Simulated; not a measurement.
How AlCo stores the work of compression

Theory: DFT PBE, scalar-relativistic, plane waves, PAW. Settings: 420 eV cutoff, 14×14×14 k-mesh, Gaussian smearing of 0.10 eV, collinear spin.

Reference structure (relaxed):

```xyz
2
Lattice="2.8519 0.0000 0.0000 0.0000 2.8519 0.0000 0.0000 0.0000 2.8519" Properties=species:S:1:pos:R:3 pbc="T T T"
Al    0.0000    0.0000    0.0000
Co    1.4260    1.4260    1.4260
```

Cell and atoms were relaxed at each target pressure within the start's symmetry (Pm-3m), at zero temperature; other phases can be more stable under pressure. H = E + PV with P the target; E is the free energy at the smearing used, whose derivative the pressure is, per atom and counted from zero pressure. The mesh named is that at zero pressure; some other pressures ran on another.

Starting moments were lost in some runs.

```tsv
P (GPa)	V (Å³/atom)	E − E0 (meV)	H − H0 (meV)
0	11.598	0.0	0.0
2	11.471	0.8	144.0
5	11.292	4.7	357.1
10	11.028	17.1	705.4
20	10.581	58.5	1379.4
40	9.892	185.7	2655.3
```

Task: Thermodynamics gives dH/dP = V along a relaxed path. Integrate V over P by the trapezoid rule and compare with the computed enthalpies.

Result: With 1 eV/Å³ = 160.22 GPa, each step adds the mean volume times ΔP / 160.22:
```csv
P (GPa),∫V dP (meV),H − H0 (meV),difference (meV)
2,144.0,144.0,0.0
5,357.1,357.1,0.0
10,705.4,705.4,-0.1
20,1379.7,1379.4,0.3
40,2657.5,2655.3,2.3
```

V(P) curves upward, so the trapezoid rule runs high; integrating a smooth curve through the same points puts that excess at about 2.7 meV at 40 GPa, against the 2.3 meV found.

Task: At 40 GPa, how much of the enthalpy change is stored energy and how much is the PV term?

Result: E rises by 186 meV/atom and PV is 40 × 9.892 / 160.22 = 2470 meV/atom, so PV makes 93 % of ΔH. So between rival structures at high pressure a small difference in volume can outweigh the difference in energy: 1 % of this volume is worth 24.7 meV/atom at this pressure.

Task: What bulk modulus do the lowest pressures give?

Result: From the pressures that the runs reached, -2.00 GPa (11.731 Å³) and 2.02 GPa (11.471 Å³), B = −ΔP/Δln V = 4.02 / 0.0224 = 179 GPa, a mean over that range.

Cost: 7 of the runs behind this (inputs of 2 atoms) took 5.6 to 17 s of wall time each (median 9.4 s), on 1 to 2 threads of Intel Xeon Platinum 8488C (Sapphire Rapids) or Intel Xeon at 2.7 GHz. Among them: PBE cell relaxation, 17 s on 2 threads. Launch command of the longest: `dft run input.yaml --threads 2 --pin off --max-ram 5120MiB --backend cpu --events-out ev --progress --plain --runs-dir out`. The hosts were shared, and the program was a development build.
